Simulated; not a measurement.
**SnAs: further runs on the relaxed cell**

One table from this session's results is given with a row withheld; the runs are named, their logs left out.

The COD entry's cell or inner coordinates are ideal or old and differ from later refinements, so a difference from it is no clean test against experiment.

Method: DFT PBEsol, scalar-relativistic, plane waves, PAW.

1 further run of the same task is left out (set aside as unsound or not needed).

## The starting structure

Symmetry: Fm-3m, No. 225, cubic system. The conventional cell has a = 5.713 Å, b = 5.713 Å, c = 5.713 Å, α = 90.00°, β = 90.00°, γ = 90.00°. Around Sn (site symmetry m-3m) lie 6 As at 2.86 Å. Around As (site symmetry m-3m) lie 6 Sn at 2.86 Å.

Coordinates:

```
CELL_PARAMETERS angstrom
0.00000 2.85649 2.85649
2.85649 0.00000 2.85649
2.85649 2.85649 0.00000
ATOMIC_POSITIONS crystal
Sn 0.00000 0.00000 0.00000
As 0.50000 0.50000 0.50000
```

This cell was relaxed beforehand with the same method: volume 23.31 Å³/atom, gap on the mesh none (metal).

The first run:

input.yaml

```yaml
crystal:
  lattice:
    - [0.0, 2.8564879736, 2.8564879736]
    - [2.8564879736, 0.0, 2.8564879736]
    - [2.8564879736, 2.8564879736, 0.0]
  atoms:
    - { symbol: Sn, position: [0.0, 0.0, 0.0] }
    - { symbol: As, position: [0.5, 0.5, 0.5] }
basis:
  ecutwfc: 420
kpoints:
  mp_grid: { grid: [12, 12, 12] }
  band_path:
    path:
      - [[0.0, 0.0, 0.0], [0.5, 0.0, 0.5], [0.625, 0.25, 0.625]]
      - [[0.375, 0.375, 0.75], [0.0, 0.0, 0.0], [0.5, 0.5, 0.5], [0.5, 0.25, 0.75], [0.5, 0.0, 0.5]]
    npoints: 14
hamiltonian:
  xc: pbesol
scf:
  occupations: { method: gaussian, width: 0.1 }
  n_extra_bands: 6
output:
  forces: true
  stress: true
  eigenvalues: true
  populations: true
  dos: { projected: true, de: 0.02, nscf_kmesh: { grid: [18, 18, 18] } }
  bader: true
  write_density: true
  write_potential: true
  elf: true
  volumetric_format: npy
```

The run is started by

```sh
$ dft run input.yaml --threads 1 --pin off --max-ram 2560MiB --backend cpu --events-out ev --progress --plain --runs-dir out
```

Steps of the session up to this table: Bands, states and charges; Volume × 0.97; Volume × 1.03; The cell scaled to 0.94 of its volume; The cell scaled to 1.06 of its volume.

One of the session's tables, all rows but one given; the rest of the session is left out.

It belongs to the step «Energy against volume». 

```
volume (Å³/atom)  energy above the lowest point (meV/atom)  pressure (GPa)
          21.909                                      21.3            5.21
          22.608                                       4.9            2.36
          23.308                                       0.0           -0.04
          24.007                                         ?               ?
          24.706                                      17.5           -3.74
```

Estimate the missing values for volume (Å³/atom) = 24.007.

Worked estimate for «energy above the lowest point (meV/atom)». A straight line through the neighbours (23.308, 0.0) and (24.706, 17.5) gives 0.0 + (17.5 − 0.0) × (24.007 − 23.308) / (24.706 − 23.308) = 8.8; a parabola fitted to 3 rows on both sides gives 4.2.

The run gave: energy above the lowest point (meV/atom): 4.7; pressure (GPa): -2.05. In «energy above the lowest point (meV/atom)» the line misses by +4.1 and the parabola by -0.5.

Wall time of the runs with 2 atoms in the input, where recorded: PBEsol single point (5 runs), 1.5 to 17 s each on one thread of virtual AMD Turin (Zen 5); PBEsol cell relaxation, 14 s on one thread of Arm Neoverse V1. The times give a sense of scale, and aren't a controlled comparison. The hosts were shared, so the times are rough. The program was a development build.
